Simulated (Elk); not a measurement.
# Zn in Elk: further runs

Aim: see how the results for Zn move with the level of theory and the settings. Levels: PBEsol, PBE. Tasks: relaxation of the atoms, single point.

All numbers are computed with Elk 11.2.3 (patched build); they aren't measurements. Logs are shortened: lines on timing, memory, paths and dates and some standing lists are left out, and cuts for length are marked.

**1. The cell of the first run**

The cell holds a slab with vacuum, 6 atoms: a = 2.665 Å, b = 2.665 Å, c = 27.367 Å, α = 90.00°, β = 90.00°, γ = 120.00°.

**2. Relaxation of the atoms, PBEsol (the (0 0 1) slab of Zn, cut from the database cell, not relaxed)**

The input, elk.in:

```
tasks
  2

xctype
  22

rgkmax
  8.0

gmaxvr
  14.0

lmaxapw
  9

lmaxo
  8

nrmtscf
  1.5

nempty
  8

epspot
  1e-06

epsengy
  1e-05

maxscl
  120

stype
  3

swidth
  0.001837466

epsforce
  0.002

maxatpstp
  30

tforce
  .true.

maxlatvstp
  8

sppath
  './'

avec
  5.03573849794 0.00000000000 0.00000000000
  -2.51786924901 4.36107746606 0.00000000000
  0.00000000000 0.00000000000 51.71566242110

atoms
  1
  'Zn.in'
  6
  0.6666666667 0.3333333334 0.2740551947   0.000 0.000 0.000
  0.3333333333 0.6666666666 0.3644331168   0.000 0.000 0.000
  0.6666666667 0.3333333334 0.4548110389   0.000 0.000 0.000
  0.3333333333 0.6666666666 0.5451889611   0.000 0.000 0.000
  0.6666666667 0.3333333334 0.6355668832   0.000 0.000 0.000
  0.3333333333 0.6666666666 0.7259448053   0.000 0.000 0.000

ngridk
  7 7 1
```

The input, Zn.in:

```
 'Zn'                                       : spsymb
 'zinc'                                     : spname
  -30.0000                                  : spzn
   119233.3130                              : spmass
  0.365148E-06    2.2300    37.9880    500    : rminsp, rmt, rmaxsp, nrmt
  10                                        : nstsp
   1   0   1   2.00000  T                   : nsp, lsp, ksp, occsp, spcore
   2   0   1   2.00000  T
   2   1   1   2.00000  T
   2   1   2   4.00000  T
   3   0   1   2.00000  T
   3   1   1   2.00000  F
   3   1   2   4.00000  F
   3   2   2   4.00000  F
   3   2   3   6.00000  F
   4   0   1   2.00000  F
   1                                        : apword
    0.1500   0  F                           : apwe0, apwdm, apwve
   0                                        : nlx
   5                                        : nlorb
   0   2                                    : lorbl, lorbord
    0.1500   0  F                           : lorbe0, lorbdm, lorbve
    0.1500   1  F
   1   2                                    : lorbl, lorbord
    0.1500   0  F                           : lorbe0, lorbdm, lorbve
    0.1500   1  F
   2   2                                    : lorbl, lorbord
    0.1500   0  F                           : lorbe0, lorbdm, lorbve
    0.1500   1  F
   1   2                                    : lorbl, lorbord
    0.1500   0  F                           : lorbe0, lorbdm, lorbve
   -3.0221   0  T
   2   2                                    : lorbl, lorbord
    0.1500   0  F                           : lorbe0, lorbdm, lorbve
   -0.3778   0  T
```

Potentials or basis: APW+lo.

Run with:

```console
OMP_NUM_THREADS=8 elk
```

INFO.OUT:

```text
┌─────────────────────────┐
│ Elk code version 11.2.3 │
└─────────────────────────┘

All units are atomic (Hartree, Bohr, etc.)

┌───────────────────────────────────────────────────┐
│ Geometry optimisation run resuming from STATE.OUT │
└───────────────────────────────────────────────────┘

Lattice vectors :
   5.035738498       0.000000000       0.000000000
  -2.517869249       4.361077466       0.000000000
   0.000000000       0.000000000       51.71566242

Reciprocal lattice vectors :
   1.247718743      0.7203707520      -0.000000000
   0.000000000       1.440741504       0.000000000
   0.000000000      -0.000000000      0.1214948241

Unit cell volume      :    1135.740368
Brillouin zone volume :   0.2184039771

Muffin-tin inner radius fraction :   0.1000000000E-01

Nuclei treated as point charges

Species : 1 (Zn)
 parameters loaded from : Zn.in
 name : zinc
 nuclear charge    :   -30.00000000
 electronic charge :    30.00000000
 atomic mass :    119233.3130
 muffin-tin radius :    2.230000000
 number of radial points in muffin-tin :    749
 inner part over the whole radius :   0.9974963166E-02
 number on inner part of muffin-tin    :    534
 approximate nuclear radius :   0.7484757725E-04
 number of mesh points to nuclear radius :    268
 atomic positions (lattice), magnetic fields (Cartesian) :
  1 :   0.16666667  0.33333333  0.27745329    0.00000000  0.00000000  0.00000000
  2 :  -0.16666667 -0.33333333  0.36467624    0.00000000  0.00000000  0.00000000
  3 :   0.16666667  0.33333333  0.45551225    0.00000000  0.00000000  0.00000000
  4 :  -0.16666667 -0.33333333 -0.45551225    0.00000000  0.00000000  0.00000000
  5 :   0.16666667  0.33333333 -0.36467624    0.00000000  0.00000000  0.00000000
  6 :  -0.16666667 -0.33333333 -0.27745329    0.00000000  0.00000000  0.00000000

Total number of atoms per unit cell :    6
Total muffin-tin volume :    278.7112177
 ratio of muffin-tin to unit cell volume :   0.2454004678

Spin treatment :
 spin-unpolarised

Number of Bravais lattice symmetries :   24
Number of crystal symmetries         :   12
Crystal has inversion symmetry
Real symmetric eigensolver will be used

k-point grid :      7     7     1
k-point offset :    0.000000000       0.000000000       0.000000000
k-point set is reduced with full crystal symmetry group
Total number of k-points :        8

Muffin-tin radius times maximum |G+k| :    8.000000000
 using average radius
Maximum |G+k| for APW functions       :    3.587443946
Maximum (1/2)|G+k|²                   :    6.434877034
Maximum |G| for potential and density :    14.00000000
Constant for pseudocharge density :    8
 order of it for each species :   15
 order of it for pair densities of each species (exact exchange by exxq0 0: 17) :   13
Radial integration step length :    1

G-vector grid sizes :     24    24   240
Number of G-vectors :    52707

Maximum angular momentum used for
 APW functions            :    9
 outer part of muffin-tin :    8
 inner part of muffin-tin :    2

Total nuclear charge    :   -180.0000000
Total core charge       :    72.00000000
Total valence charge    :    108.0000000
Total excess charge     :    0.000000000
Total electronic charge :    180.0000000

Effective Wigner radius, rₛ :    1.146320298

Number of empty states         :     48
Total number of valence states :    103
Total number of core states    :     72

Third-order local-orbitals added for an l without core states : T
Total number of local-orbitals :    132

Exchange-correlation functional :     22     0     0
 PBEsol, Phys. Rev. Lett. 100, 136406 (2008)
 gradient requirement :    1
 generalised gradient approximation (GGA)

Smearing type :    3
 Fermi-Dirac
Smearing width :   0.1837466000E-02
Effective electronic temperature (K) :    580.2258717

Mixing type :    3
 Broyden mixing, J. Phys. A: Math. Gen. 17, L317 (1984)

Potential read in from STATE.OUT

┌──────────────────────────────┐
│ Self-consistent loop started │
└──────────────────────────────┘

┌─────────────────┐
│ Loop number : 1 │
└─────────────────┘

Energies :
 Fermi                       :     0.53441323349210E-01
 sum of occupied eigenvalues :     -6196.6904059750
 electron kinetic            :      10964.094112064
 core electron kinetic       :      9683.4334771910
 Coulomb                     :     -21310.937538337
 Coulomb potential           :     -16609.692812387
 nuclear-nuclear             :      7211.2075453014
 electron-nuclear            :     -40460.022197387
 Madelung                    :     -13006.091132143
 xc potential                :     -551.09170565174
 exchange                    :     -411.41738792011
 correlation                 :     -9.9266684813705
 electron entropic           :    -0.32216457491458E-03
 total energy                :     -10768.187804839

Density of states at Fermi energy :    30.92515397
 (states/Hartree/unit cell)
[... 6 lines left out ...]
Charges :
 core                        :    72.00000000
 valence                     :    108.0000000
 interstitial                :    8.522755984
 muffin-tins (core leakage)
  species : 1 (Zn)
   atom 1                    :    28.56187471     (  0.2223171905E-03)
   atom 2                    :    28.59275354     (  0.2226323212E-03)
   atom 3                    :    28.58399376     (  0.2224522490E-03)
   atom 4                    :    28.58399376     (  0.2224522490E-03)
   atom 5                    :    28.59275354     (  0.2226323212E-03)
   atom 6                    :    28.56187471     (  0.2223171905E-03)
 total in muffin-tins        :    171.4772440
 total calculated charge     :    179.9982665
 total charge                :    180.0000000
 error                       :   0.1733525397E-02

┌─────────────────┐
│ Loop number : 2 │
└─────────────────┘

Energies :
 Fermi                       :     0.53382739688207E-01
 sum of occupied eigenvalues :     -6196.7030611803
 electron kinetic            :      10964.114515617
 core electron kinetic       :      9683.4444707988
 Coulomb                     :     -21310.939173139
 Coulomb potential           :     -16609.537582193
 nuclear-nuclear             :      7211.2075453014
 electron-nuclear            :     -40460.180688249
 Madelung                    :     -13006.170382043
 xc potential                :     -551.27999460390
 exchange                    :     -411.41758809316
 correlation                 :     -9.9266803273549
 electron entropic           :    -0.32196688540150E-03
 total energy                :     -10768.169247910

Density of states at Fermi energy :    30.91591115
 (states/Hartree/unit cell)
[... 6 lines left out ...]
Charges :
 core                        :    72.00000000
 valence                     :    108.0000000
 interstitial                :    8.522558198
 muffin-tins (core leakage)
  species : 1 (Zn)
   atom 1                    :    28.56166679     (  0.2223166735E-03)
   atom 2                    :    28.59288323     (  0.2226323816E-03)
   atom 3                    :    28.58417088     (  0.2224523510E-03)
   atom 4                    :    28.58417088     (  0.2224523510E-03)
   atom 5                    :    28.59288323     (  0.2226323816E-03)
   atom 6                    :    28.56166679     (  0.2223166735E-03)
 total in muffin-tins        :    171.4774418
 total calculated charge     :    179.9982665
 total charge                :    180.0000000
 error                       :   0.1733525607E-02

RMS change in Kohn-Sham potential (target) :   0.5859705161E-02 (  0.1000000000E-05)
Absolute change in total energy (target)   :   0.1855692892E-01 (  0.1000000000E-04)

[... 13 loops left out; their totals and residuals stand in TOTENERGY.OUT and RMSDVS.OUT ...]

┌──────────────────┐
│ Loop number : 16 │
└──────────────────┘

Energies :
 Fermi                       :     0.53299321443644E-01
 sum of occupied eigenvalues :     -6196.7229076505
 electron kinetic            :      10964.028565403
 core electron kinetic       :      9683.4281723008
 Coulomb                     :     -21310.948278006
 Coulomb potential           :     -16608.297569162
 nuclear-nuclear             :      7211.2075453014
 electron-nuclear            :     -40461.438494822
 Madelung                    :     -13006.799493425
 xc potential                :     -552.45390389136
 exchange                    :     -411.41901950918
 correlation                 :     -9.9268569374894
 electron entropic           :    -0.32220334898885E-03
 total energy                :     -10768.265911253

Density of states at Fermi energy :    30.90803927
 (states/Hartree/unit cell)
[... 6 lines left out ...]
Charges :
 core                        :    72.00000000
 valence                     :    108.0000000
 interstitial                :    8.520946563
 muffin-tins (core leakage)
  species : 1 (Zn)
   atom 1                    :    28.56191774     (  0.2223261329E-03)
   atom 2                    :    28.59339409     (  0.2226453935E-03)
   atom 3                    :    28.58421489     (  0.2224598210E-03)
   atom 4                    :    28.58421489     (  0.2224598210E-03)
   atom 5                    :    28.59339409     (  0.2226453935E-03)
   atom 6                    :    28.56191774     (  0.2223261329E-03)
 total in muffin-tins        :    171.4790534
 total calculated charge     :    179.9982664
 total charge                :    180.0000000
 error                       :   0.1733613578E-02

RMS change in Kohn-Sham potential (target) :   0.3804473817E-07 (  0.1000000000E-05)
Absolute change in total energy (target)   :   0.9440700524E-06 (  0.1000000000E-04)

Convergence targets achieved

┌──────────────────┐
│ Loop number : 17 │
└──────────────────┘

Energies :
 Fermi                       :     0.53299310143763E-01
 sum of occupied eigenvalues :     -6196.7229099833
 electron kinetic            :      10964.028563389
 core electron kinetic       :      9683.4281713424
 Coulomb                     :     -21310.948278775
 Coulomb potential           :     -16608.297562230
 nuclear-nuclear             :      7211.2075453014
 electron-nuclear            :     -40461.438503278
 Madelung                    :     -13006.799497660
 xc potential                :     -552.45391114255
 exchange                    :     -411.41901954747
 correlation                 :     -9.9268569385183
 electron entropic           :    -0.32220335129827E-03
 total energy                :     -10768.265914075

Density of states at Fermi energy :    30.90803936
 (states/Hartree/unit cell)
[... 6 lines left out ...]
Charges :
 core                        :    72.00000000
 valence                     :    108.0000000
 interstitial                :    8.520946569
 muffin-tins (core leakage)
  species : 1 (Zn)
   atom 1                    :    28.56191774     (  0.2223261331E-03)
   atom 2                    :    28.59339409     (  0.2226453937E-03)
   atom 3                    :    28.58421488     (  0.2224598209E-03)
   atom 4                    :    28.58421488     (  0.2224598209E-03)
   atom 5                    :    28.59339409     (  0.2226453937E-03)
   atom 6                    :    28.56191774     (  0.2223261331E-03)
 total in muffin-tins        :    171.4790534
 total calculated charge     :    179.9982664
 total charge                :    180.0000000
 error                       :   0.1733613577E-02

┌──────────────────────────────┐
│ Self-consistent loop stopped │
└──────────────────────────────┘

Warning : core states of species 1 leak from the muffin-tin :   0.2226453937E-03

Wrote STATE.OUT

Warning : forces can be off the total's slope at a low rgkmax or by a GGA

Forces :
 species :    1 (Zn)
  atom :    1
   Hellmann-Feynman          :    -0.00000000   -0.00000000    0.07809622
   IBS                       :     0.00000000    0.00000000   -0.07613771
   total force               :     0.00000000   -0.00000000    0.00195852
   total magnitude           :     0.00195852
  atom :    2
   Hellmann-Feynman          :     0.00000000    0.00000000   -0.13977396
   IBS                       :    -0.00000000   -0.00000000    0.14146202
   total force               :    -0.00000000   -0.00000000    0.00168805
   total magnitude           :     0.00168805
  atom :    3
   Hellmann-Feynman          :     0.00000000    0.00000000    0.01393399
   IBS                       :    -0.00000000   -0.00000000   -0.01359358
   total force               :    -0.00000000   -0.00000000    0.00034041
   total magnitude           :     0.00034041
  atom :    4
   Hellmann-Feynman          :     0.00000000   -0.00000000   -0.01393399
   IBS                       :    -0.00000000    0.00000000    0.01359358
   total force               :     0.00000000    0.00000000   -0.00034041
   total magnitude           :     0.00034041
  atom :    5
   Hellmann-Feynman          :    -0.00000000    0.00000000    0.13977396
   IBS                       :     0.00000000   -0.00000000   -0.14146202
   total force               :     0.00000000    0.00000000   -0.00168805
   total magnitude           :     0.00168805
  atom :    6
   Hellmann-Feynman          :    -0.00000000    0.00000000   -0.07809622
   IBS                       :     0.00000000   -0.00000000    0.07613771
   total force               :     0.00000000    0.00000000   -0.00195852
   total magnitude           :     0.00195852
```

It took 7.2 min on 8 threads of Arm Neoverse V2, shared host; peak memory 0.79 GiB.

Results:

```
Free energy                          : -293019.4430 eV
Energy gained by relaxing            : 6.4 meV/atom
Ionic steps                          : 17
Largest force after relaxing         : 0.101 eV/Å
Band gap on the k mesh               : none (metal or under the smearing width)
Density of states at the Fermi level : 1.14 states/eV per cell
```

Forces on the atoms (eV/Å):
```
Zn   0.000  0.000  0.101
Zn   0.000  0.000  0.087
Zn   0.000  0.000  0.018
Zn   0.000  0.000 -0.018
Zn   0.000  0.000 -0.087
Zn   0.000  0.000 -0.101
```

Step by step:
| step | energy change (eV) | largest force (eV/Å) |
| --- | --- | --- |
| 1 | 0.0000 | 0.2350 |
| 2 | -0.0003 | 0.2344 |
| 3 | -0.0012 | 0.2314 |
| 4 | -0.0027 | 0.2270 |
| 5 | -0.0046 | 0.2212 |
| 6 | -0.0069 | 0.2142 |
| 7 | -0.0099 | 0.2060 |
| 8 | -0.0125 | 0.1980 |
| 9 | -0.0158 | 0.1871 |
| 10 | -0.0188 | 0.1764 |
| 11 | -0.0218 | 0.1652 |
| 12 | -0.0246 | 0.1542 |
| 13 | -0.0277 | 0.1417 |
| 14 | -0.0305 | 0.1302 |
| 15 | -0.0331 | 0.1194 |
| 16 | -0.0356 | 0.1095 |
| 17 | -0.0381 | 0.1007 |

Final structure:
```
CELL_PARAMETERS angstrom
2.66480 0.00000 0.00000
-1.33240 2.30778 0.00000
0.00000 0.00000 27.36675
ATOMIC_POSITIONS crystal
Zn 0.66667 0.33333 0.27745
Zn 0.33333 0.66667 0.36468
Zn 0.66667 0.33333 0.45551
Zn 0.33333 0.66667 0.54449
Zn 0.66667 0.33333 0.63532
Zn 0.33333 0.66667 0.72255
```

Caveat: the k mesh is coarse (spacing up to 0.39 Å⁻¹), so the values aren't converged; with lmaxo under 10 this program's forces and energies of distorted or low-symmetry cells aren't converged; forces at this basis size can be off by some per cent; some core charge leaks from the spheres.

[end of part 1 of 2]
